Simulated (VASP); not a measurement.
# HfS (P-6m2) in VASP: settings compared, part 2 of 2

VASP 6.6.1. The steps go on from the part before.

## (3) Single point, PBE

File run.py:

```python
from ase import Atoms
from ase.calculators.vasp import Vasp
from ase.dft.bandgap import bandgap

atoms = Atoms(
    ['Hf', 'S'],
    cell=[[3.3851959966, 0.0, 0.0], [-1.6925979983, 2.9316657298, 0.0], [0.0, 0.0, 3.42923596]],
    scaled_positions=[[0.0, 0.0, 0.0], [0.6666666667, 0.3333333333, 0.5]],
    pbc=True,
)
calc = Vasp(
    directory='calc',
    xc='pbe',
    pp='PBE',
    setups='recommended',
    pp_version='54',
    prec='Accurate',
    encut=520,
    ediff=1e-06,
    ismear=0,
    sigma=0.1,
    lreal=False,
    lasph=True,
    nelm=100,
    algo='Normal',
    isif=2,
    lwave=False,
    lcharg=False,
    kpts=[9, 9, 8],
    gamma=True,
)
atoms.calc = calc

print('energy (eV):', atoms.get_potential_energy())
print('free energy (eV):', atoms.get_potential_energy(force_consistent=True))
print('forces (eV/A):')
print(atoms.get_forces())
print('stress (eV/A^3, Voigt):', atoms.get_stress())
print('Fermi level (eV):', calc.get_fermi_level())
gap, top, bottom = bandgap(calc)
print('band gap (eV):', gap, 'from (spin, k, band)', top, 'to', bottom)
```

Potentials or basis: VASP PAW PBE potentials, release 54 (Hf_pv, S).

Run with:

```
$ python run.py
```

Wall time 24 s (1 thread of Intel Xeon Platinum 8375C at 2.90GHz (Ice Lake), shared host); peak memory 0.17 GiB.

Results (log left out):

* Free energy: -17.0653 eV
* Pressure: 1.5 GPa
* Band gap on the k mesh: none (metal or under the smearing width)

Stress tensor (GPa, compression positive):
```
1.33 0.00 0.00
0.00 1.33 0.00
0.00 0.00 1.92
```

Levels at points of the mesh, in eV from the Fermi level:
```tsv
k point	band 6	band 7	band 8	band 9	band 10	band 11
(0.00, 0.00, 0.00)	-4.08	-3.89	-3.16	1.52	2.54	2.55
(0.00, 0.00, 0.50)	-3.65	-3.65	-0.03	-0.03	2.00	2.00
```

The run has no spin-orbit coupling, so splittings on Hf are missing.

## (4) Relaxation of cell and atoms, PBEsol (atoms moved at random, drawn with an rms of 0.1 Å)

File run.py:

```python
from ase.calculators.vasp import Vasp
from ase.filters import FrechetCellFilter
from ase.io import read
from ase.optimize import BFGS

atoms = read('HfS.xyz')
calc = Vasp(
    directory='calc',
    xc='pbesol',
    pp='PBE',
    setups='recommended',
    prec='Accurate',
    encut=600,
    ediff=1e-07,
    ismear=-5,
    sigma=0.05,
    lreal=False,
    lasph=True,
    nelm=100,
    algo='Fast',
    isif=2,
    lwave=False,
    lcharg=False,
    kpts=[9, 9, 8],
    gamma=True,
)
atoms.calc = calc
opt = BFGS(FrechetCellFilter(atoms), trajectory='relax.traj')
converged = opt.run(fmax=0.005, steps=40)
print('converged:', converged)

print('energy (eV):', atoms.get_potential_energy())
print('free energy (eV):', atoms.get_potential_energy(force_consistent=True))
print('forces (eV/A):')
print(atoms.get_forces())
print('stress (eV/A^3, Voigt):', atoms.get_stress())
print('Fermi level (eV):', calc.get_fermi_level())
print('cell (A, degrees):', atoms.cell.cellpar())
print('volume (A^3):', atoms.get_volume())
print('scaled positions:')
print(atoms.get_scaled_positions())
```

File HfS.xyz:

```xyz
2
Lattice="3.3851959966 0.0000000000 0.0000000000 -1.6925979983 2.9316657298 0.0000000000 0.0000000000 0.0000000000 3.4292359600" Properties=species:S:1:pos:R:3 pbc="T T T"
Hf    -0.0087118019     -0.0552003340     -0.0133191525
S      1.6845530800      1.1129218760      1.7268466354
```

Potentials or basis: VASP PAW PBE potentials, release 64 (Hf_pv, S).

Run with:

```
$ python run.py
```

It took 21 min on 1 thread of Intel Xeon Platinum 8375C at 2.90GHz (Ice Lake), shared host; peak memory 0.24 GiB.

It converged, with:

| Property | Result |
| --- | --- |
| Free energy | -18.2110 eV |
| Relaxed volume | 16.60 Å³/atom |
| Relaxed cell | a = 3.349 Å, b = 3.357 Å, c = 3.407 Å, α = 90.01°, β = 90.00°, γ = 119.92° |
| Space group after relaxing (to 0.05 Å) | P-6m2 (No. 187) |
| Energy gained by relaxing | 102.6 meV/atom |
| Ionic steps | 10 |
| Pressure after relaxing | 0.0 GPa |
| Band gap on the k mesh | 0.03 eV, indirect (least direct gap 0.04 eV) |

Forces in eV/Å, atoms in the order of the input:
```
Hf   0.000  0.002 -0.002
S    0.000 -0.002  0.002
```

Step by step:
```
step  energy change (eV)  largest force (eV/Å)  pressure (GPa)  volume (Å³)
   1              0.0000                2.0992           -1.57        34.03
   2             -0.1111                1.3620           -2.49        33.91
   3             -0.2022                0.0886           -0.90        33.36
   4             -0.2033                0.0260           -0.43        33.27
   5             -0.2044                0.0269            0.13        33.16
   6             -0.2049                0.0192            0.41        33.11
   7             -0.2051                0.0175            0.35        33.12
   8             -0.2052                0.0185            0.16        33.16
   9             -0.2053                0.0103            0.02        33.18
  10             -0.2053                0.0028           -0.02        33.19
```

Final structure:
```
Hf S
1.0
     3.34865   -0.00003    0.00000
    -1.67435    2.90928   -0.00032
     0.00000   -0.00039    3.40704
Hf S
1 1
Cartesian
  -0.0083 0.0391 -0.0005
  1.6660 1.0104 1.7028
```

Levels at points of the mesh, in eV from the valence-band top:
| k point | band 5 | band 6 | band 7 | band 8 | band 9 | band 10 | band 11 | band 12 |
| --- | --- | --- | --- | --- | --- | --- | --- | --- |
| (0.00, 0.00, 0.00) | -4.01 | -3.99 | -3.78 | -3.21 | 1.76 | 2.65 | 3.05 | 3.11 |
| (0.00, 0.00, 0.50) | -8.96 | -3.56 | -3.54 | -0.01 | 0.03 | 2.09 | 2.11 | 2.31 |

Caveat: the PAW data sets were made with another functional, which shifts forces and pressure a little; spin-orbit coupling is left out, which moves the levels of the heavy elements; an odd mesh through Γ misses points on the zone boundary, where band edges often lie.

## (5) Single point, optB88-vdW (atoms moved at random, drawn with an rms of 0.1 Å)

File run.py:

```python
from ase import Atoms
from ase.calculators.vasp import Vasp
from ase.dft.bandgap import bandgap

atoms = Atoms(
    ['Hf', 'S'],
    cell=[[3.3851959966, 0.0, 0.0], [-1.6925979983, 2.9316657298, 0.0], [0.0, 0.0, 3.42923596]],
    scaled_positions=[[0.028584, 0.009985, -0.019196], [0.715725, 0.371539, 0.517792]],
    pbc=True,
)
calc = Vasp(
    directory='calc',
    xc='optb88-vdw',
    pp='PBE',
    setups='minimal',
    pp_version='54',
    prec='Accurate',
    encut=500,
    ediff=1e-06,
    ismear=-1,
    sigma=0.02,
    lreal=False,
    lasph=True,
    nelm=80,
    algo='Normal',
    isif=2,
    lwave=False,
    lcharg=True,
    lelf=True,
    lvhar=True,
    kpts=[9, 9, 8],
    gamma=True,
)
atoms.calc = calc

print('energy (eV):', atoms.get_potential_energy())
print('free energy (eV):', atoms.get_potential_energy(force_consistent=True))
print('forces (eV/A):')
print(atoms.get_forces())
print('stress (eV/A^3, Voigt):', atoms.get_stress())
print('Fermi level (eV):', calc.get_fermi_level())
gap, top, bottom = bandgap(calc)
print('band gap (eV):', gap, 'from (spin, k, band)', top, 'to', bottom)
```

Potentials or basis: VASP PAW PBE potentials, release 54 (Hf, S).

Run with:

```
$ python run.py
```

The program printed:

```text
<dir> UserWarning: vdW has been enabled, however no location for the vdw_kernel.bindat file has been specified. Set ASE_VASP_VDW environment variable to copy the vdW kernel.
  warnings.warn(
energy (eV): -13.49208496
free energy (eV): -13.49217348
forces (eV/A):
[[ 0.20147903  0.93250136  1.32639818]
 [-0.20147903 -0.93250136 -1.32639818]]
stress (eV/A^3, Voigt): [-0.00704816 -0.03835465 -0.0357115  -0.01379609 -0.00267525  0.00371561]
Fermi level (eV): 8.221792
band gap (eV): 0.02519999999999989 from (spin, k, band) (0, np.int64(203), np.int64(4)) to (0, np.int64(284), np.int64(5))
```

OUTCAR:

```text
ENCUT = 500.000000
   EDIFF = 1.00e-06
   GGA = BO
   PREC = Accurate
   ISIF = 2
   ISMEAR = -1
   NELM = 80
   LASPH = .TRUE.
   LREAL = .FALSE.

 ion  position               nearest neighbor table
   1  0.029  0.010  0.981-   2 2.45   2 2.54   2 2.57   2 2.63   2 2.70   2 2.73
   2  0.716  0.372  0.518-   1 2.45   1 2.54   1 2.57   1 2.63   1 2.70   1 2.73

  LATTYP: Found a hexagonal cell.
[... 490 lines left out ...]
  in kB       11.2924012     61.4509197     57.2161336     -5.9530603     22.1037886      4.2862288
  external PRESSURE =      43.3198182 kB  Pullay stress =       0.0000000 kB

 VOLUME and BASIS-vectors are now :
 -----------------------------------------------------------------------------
  energy-cutoff  :      500.00
  volume of cell :       34.03
      direct lattice vectors                 reciprocal lattice vectors
     3.385195997  0.000000000  0.000000000     0.295403871  0.170551504  0.000000000
    -1.692597998  2.931665730  0.000000000     0.000000000  0.341103008  0.000000000
     0.000000000  0.000000000  3.429235960     0.000000000  0.000000000  0.291610146

 POSITION                                       TOTAL-FORCE (eV/Angst)
 -----------------------------------------------------------------------------------
      0.07986      0.02927      3.36341         0.201479      0.932501      1.326398
      1.79400      1.08923      1.77563        -0.201479     -0.932501     -1.326398
 -----------------------------------------------------------------------------------
    total drift:                                0.000041      0.000144      0.000559

  FREE ENERGIE OF THE ION-ELECTRON SYSTEM (eV)
  ---------------------------------------------------
  free  energy   TOTEN  =       -13.4921734808 eV

  energy  without entropy=      -13.4919964303  energy(sigma->0) =      -13.49208496

Total vdW correction in eV:      1.3791802
```

INCAR:

```text
AGGAC = 0.000000
ENCUT = 500.000000
PARAM1 = 0.183333
PARAM2 = 0.220000
SIGMA = 0.020000
EDIFF = 1.00e-06
ALGO = Normal
GGA = BO
PREC = Accurate
ISIF = 2
ISMEAR = -1
NELM = 80
LASPH = .TRUE.
LCHARG = .TRUE.
LELF = .TRUE.
LUSE_VDW = .TRUE.
LVHAR = .TRUE.
LWAVE = .FALSE.
LREAL = .FALSE.
```

Run time: 1.8 min. Hardware: 1 thread of Intel Xeon Platinum 8375C at 2.90GHz (Ice Lake), shared host; peak memory 0.41 GiB.

Results:

| Quantity | Value |
| --- | --- |
| Free energy | -13.4922 eV |
| Pressure | 4.3 GPa |
| Largest force | 1.634 eV/Å |
| Band gap on the k mesh | 0.03 eV, indirect (least direct gap 0.06 eV) |

Forces on the atoms (eV/Å):
```
Hf   0.201  0.933  1.326
S   -0.201 -0.933 -1.326
```

Levels at points of the mesh, in eV from the valence-band top:
```csv
k point,band 1,band 2,band 3,band 4,band 5,band 6,band 7,band 8,band 9
"(0.00, 0.00, 0.00)",-16.31,-4.25,-4.16,-4.06,-2.64,1.49,2.21,2.62,2.89
"(0.00, 0.00, 0.50)",-14.90,-8.78,-3.99,-3.43,-0.04,0.03,1.68,2.19,2.56
```

Caveat: the PAW data sets were made with another functional, which shifts forces and pressure a little; spin-orbit coupling is left out, which moves the levels of the heavy elements; an odd mesh through Γ misses points on the zone boundary, where band edges often lie.

## (6) Overview

| task | level | potentials or basis | cell | cutoff (eV) | smearing | further INCAR settings | optimiser | gap on the mesh (eV) | pressure (GPa) |
| --- | --- | --- | --- | --- | --- | --- | --- | --- | --- |
| single point | PBE | VASP PAW PBE potentials, release 54 (Hf_pv, S) | as given | 520 | gaussian 0.1 eV | ALGO = Normal; EDIFF = 1e-07 | - | none | 1.5 |
| single point | PBE | VASP PAW PBE potentials, release 54 (Hf_pv, S) | as given | 520 | gaussian 0.1 eV | ALGO = Normal; EDIFF = 1.00e-06 | - | none | 1.5 |
| relaxation of cell and atoms | PBEsol | VASP PAW PBE potentials, release 64 (Hf_pv, S) | relaxed from: atoms moved at random, drawn with an rms of 0.1 Å | 600 | tetrahedron | ALGO = Fast; EDIFF = 1.00e-07 | BFGS | 0.03 | 0.0 |
| single point | optB88-vdW | VASP PAW PBE potentials, release 54 (Hf, S) | atoms moved at random, drawn with an rms of 0.1 Å | 500 | fermi-dirac 0.02 eV | ALGO = Normal; EDIFF = 1.00e-06 | - | 0.03 | 4.3 |

Alike in all rows: no spin polarisation; k mesh 9 × 9 × 8.

Caveats: the PAW data sets were made with another functional, which shifts forces and pressure a little (some runs); spin-orbit coupling is left out, which moves the levels of the heavy elements (some runs); an odd mesh through Γ misses points on the zone boundary, where band edges often lie (some runs).

Absolute energies hang on the potentials; compare differences alone.
